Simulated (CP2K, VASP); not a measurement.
## One calculation of Be3N2, 3 ways

```
CELL_PARAMETERS angstrom
2.81778 0.00000 0.00000
-1.40889 2.44027 0.00000
0.00000 0.00000 4.66702
ATOMIC_POSITIONS crystal
N 0.66667 0.33333 0.25294
N 0.33333 0.66667 0.74706
Be 0.33333 0.66667 0.35037
Be 0.66667 0.33333 0.64963
Be 0.00000 0.00000 0.00000
```

The cell comes from a database or a generator and needn't be the stable form of this composition.

Alike in all runs: task single point; functional LDA; k mesh 11 × 11 × 6; occupations gaussian, width 0.05 eV; no spin polarisation; no spin-orbit coupling. LDA stands for any of its common fits. Pressure is positive in compression and, in plane waves, holds the error of the finite cutoff.

```tsv
program and potentials	plane-wave cutoff (eV)	notes	pressure (GPa)	largest force (eV/Å)
VASP, LDA PAW files Be, N, 500 eV	500	3.2 valence electrons an atom on average	-9.59	0.098
CP2K, GTH_POTENTIALS N GTH-PADE-q5, Be GTH-PADE-q4; TZVP-MOLOPT-PBE-GTH basis	-	atomic basis; 4.4 valence electrons an atom on average	-6.28	-
VASP, LDA PAW files Be, N, release 54, 520 eV	520	3.2 valence electrons an atom on average	-9.50	0.097
```

Force on atom 1 (N), eV/Å:

```tsv
program and potentials	x	y	z
VASP, LDA PAW files Be, N, 500 eV	0.000	0.000	0.098
CP2K, GTH_POTENTIALS N GTH-PADE-q5, Be GTH-PADE-q4; TZVP-MOLOPT-PBE-GTH basis	0.000	0.000	-0.040
VASP, LDA PAW files Be, N, release 54, 520 eV	0.000	0.000	0.097
```

The pressure spans -9.59 (VASP, LDA PAW files Be, N, 500 eV) to -6.28 GPa (CP2K, GTH_POTENTIALS N GTH-PADE-q5, Be GTH-PADE-q4; TZVP-MOLOPT-PBE-GTH basis). Rows in atomic bases carry the error of their basis and grid, which can be large.

Differences between rows come from potentials, basis sets and numerical settings, since the functional is the same but for its coding. Runs on potential files found faulty are left out.

Wall times: LDA single point in CP2K, 54 s on one thread. They ran on various Arm Neoverse and Intel Xeon processors. Each time covers all that its run computed. The hosts were shared, so the times are rough.
